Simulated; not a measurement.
## What spin–orbit coupling does to the bands of LaP

```xyz
2
Lattice="0.0000 3.0125 3.0125 3.0125 0.0000 3.0125 3.0125 3.0125 0.0000" Properties=species:S:1:pos:R:3 pbc="T T T"
La    0.0000    0.0000    0.0000
P     3.0125    3.0125    3.0125
```

Atoms are numbered in the order listed.

The cell is COD entry 1538844, as deposited and not checked against the literature; nothing was relaxed.

Methods: DFT, PBE, all-electron LAPW, scalar-relativistic; DFT, PBE, all-electron LAPW, Dirac equation with spin-orbit coupling.

Settings: a Γ-centred 10×10×10 k mesh, Fermi–Dirac smearing of 0.03 eV, basis error target 1 meV/atom, no spin polarisation.

Levels between -8 and 2 eV, each run counted from its own valence-band top where it has a gap, else its Fermi level. Scalar levels are listed once for both spins; with the coupling every spinor state is counted. Levels near the edges of the range can cross them.

Question: At Γ (0.000, 0.000, 0.000) the scalar-relativistic levels are 0.08 (×3), 1.79 (×3). What are they with spin–orbit coupling?

Answer: 0.01 (×2), 0.10 (×4), 1.75 (×4), 1.84 (×2).

Cost: of two timed runs behind this (inputs of 2 atoms), the shorter took 19 s of wall time and the longer 67 s, on one thread of Arm Neoverse V1 or Intel Xeon Platinum 8259CL (Skylake/Cascade Lake). The hosts were shared with other jobs. The program was a development build.
